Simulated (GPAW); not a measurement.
Write an ASE script for GPAW 26.7.0 that does the following.

```
Task                : relaxation of the atoms
Functional          : OLYP
Dispersion          : D4
Potentials or basis : PAW data sets generated in the run's folder for this functional
Cutoff              : 450 eV
Basis               : pw
k mesh              : 9 × 9 × 1
Occupations         : fermi-dirac, width 0.05 eV
Spin                : no spin polarisation
Maxiter             : 100
Dipole layer        : yes
Optimizer           : LBFGS
Fmax                : 0.02 eV/Å
Max steps           : 100
```

The structure of Hg lies in POSCAR:

```
Hg
1.0
    3.4373548965      0.0000000000      0.0000000000
   -1.5474517609      3.0693324571      0.0000000000
    0.0000000000      0.0000000000     23.7809722169
Hg
4
Direct
    0.5000000000      0.5000000000      0.3153781911
    0.0000000000      0.0000000000      0.4384593970
    0.5000000000      0.5000000000      0.5615406030
    0.0000000000      0.0000000000      0.6846218089
```

The cell isn't the ideal one: the (1 1 0) slab of Hg, cut from the database cell, not relaxed.

One way to write it, as run:

run.py

```python
import numpy as np
from ase.calculators.mixing import SumCalculator
from ase.constraints import FixAtoms
from ase.io import read, write
from ase.optimize import LBFGS
from dftd4.ase import DFTD4
from gpaw import GPAW, PW, setup_paths

setup_paths.insert(0, '.')

atoms = read('POSCAR')
atoms.pbc = (True, True, False)
atoms.set_constraint(FixAtoms([0, 1]))

calc = GPAW(mode=PW(450),
            xc='GGA_X_OPTX+GGA_C_LYP',
            kpts={'size': (9, 9, 1), 'gamma': True},
            occupations={'name': 'fermi-dirac', 'width': 0.05},
            nbands=50,
            convergence={'density': 1e-05, 'energy': 1e-05},
            maxiter=100,
            poissonsolver={'dipolelayer': 'xy'},
            symmetry={'extra_ids': [1, 1, 0, 0]},
            txt='gpaw.txt')
atoms.calc = SumCalculator([calc, DFTD4(method='olyp')])
opt = LBFGS(atoms, trajectory='relax.traj', logfile='-')
done = opt.run(fmax=0.02, steps=100)
calc.write('gs.gpw')
write('result.traj', atoms)
print('Converged:', done)
print('Cell:', atoms.cell.cellpar().round(4))
print('Volume:', round(atoms.get_volume(), 4))
print(atoms.get_scaled_positions().round(5))

v = calc.get_electrostatic_potential().mean(axis=(0, 1))
z = np.arange(len(v)) * atoms.cell[2, 2] / len(v)
ef = calc.get_fermi_level()
np.savetxt('planar.dat', np.c_[z, v], fmt='%.4f')
below, above = np.interp([1.5, atoms.cell[2, 2] - 1.5], z, v) - ef
print(f'Work functions: bottom {below:.4f} eV, top {above:.4f} eV')
print('Dipole moment:', *calc.get_dipole_moment().round(5), 'e A')
```

Potentials or basis: PAW data sets generated in the run's folder for this functional, pw.

Command:

```bash
$ gpaw-setup -f GGA_X_OPTX+GGA_C_LYP Hg
$ OMP_NUM_THREADS=1 python run.py
```

Results of the run:

```yaml
Energy_gained_by_relaxing: 0.7 meV/atom
Ionic_steps: 3
Band_gap_on_the_k_mesh: 0.10 eV, indirect (least direct gap 0.38 eV)
Dispersion_energy_per_atom: -0.621 eV
Dipole_across_the_slab: 0.00 e·Å
Ionisation_potential_of_the_upper_face: 3.71 eV
Electron_affinity_of_the_upper_face: 3.61 eV
Work_function_of_the_upper_face: 3.61 eV
Work_function_of_the_lower_face: 3.62 eV
```

Caveat: the cutoff is short for stress and forces, so pressures can be off by a GPa or more; the Fermi level lies in a gap; the real-space grid changes only in steps as the cell moves; spin-orbit coupling is left out, which moves the levels of the heavy elements.

Run time: 7.4 min on 1 thread of Arm Neoverse V2, on a shared host, peak memory 0.33 GiB.
